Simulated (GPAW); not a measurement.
Wanted: an ASE script for a GPAW 26.7.0 run.

```
Task                : single point
Functional          : PBE
Potentials or basis : GPAW PAW data sets (gpaw-data 1.2.1)
Cutoff              : 450 eV
Basis               : pw
k mesh              : 8 × 8 × 5
Occupations         : fermi-dirac, width 0.05 eV
Spin                : no spin polarisation
Maxiter             : 120
Convergence         : default
```

NbW:

```
W Nb
1.0
     1.61743   -2.27363    0.00000
     1.61743    2.27363    0.00000
     0.00000    0.00000    4.59849
W Nb
1 1
Direct
  0.50000 0.50000 0.50000
  0.00000 0.00000 0.00000
```

The cell comes from a database or a generator and needn't be the stable form of this composition.

One way to write it, as run:

run.py

```python
from ase import Atoms
from ase.dft.bandgap import bandgap
from ase.io import write
from ase.units import GPa
from gpaw import GPAW, PW

atoms = Atoms(['W', 'Nb'],
              cell=[[1.61742925, -2.2736268592, 0.0],
                    [1.61742925, 2.2736268592, 0.0],
                    [0.0, 0.0, 4.5984946638]],
              scaled_positions=[[0.5, 0.5, 0.5],
                                [0.0, 0.0, 0.0]],
              pbc=True)

calc = GPAW(mode=PW(450),
            xc='PBE',
            kpts={'size': (8, 8, 5), 'gamma': True},
            occupations={'name': 'fermi-dirac', 'width': 0.05},
            nbands=26,
            maxiter=120,
            txt='gpaw.txt')
atoms.calc = calc
energy = atoms.get_potential_energy()
forces = atoms.get_forces()
stress = atoms.get_stress()
calc.write('gs.gpw')
write('result.traj', atoms)
print(f'Energy: {energy:.6f} eV')
print('Forces (eV/A):')
print(forces.round(4))
print('Stress (GPa):', (stress / GPa).round(3))
print('Fermi level:', round(calc.get_fermi_level(), 4), 'eV')
print(f'Gap: {bandgap(calc)[0]:.4f} eV, direct: {bandgap(calc, direct=True)[0]:.4f} eV')
```

Potentials or basis: GPAW PAW data sets (gpaw-data 1.2.1), pw.

Launch:

```bash
$ OMP_NUM_THREADS=1 python run.py
```

Results of the run:

* Pressure: 0.2 GPa
* Band gap on the k mesh: none (metal or under the smearing width)

Caveat: the cutoff is short for stress and forces, so pressures can be off by a GPa or more.

Wall time 22 s on 1 thread of Arm Neoverse V1 (shared host), peak memory 0.16 GiB.
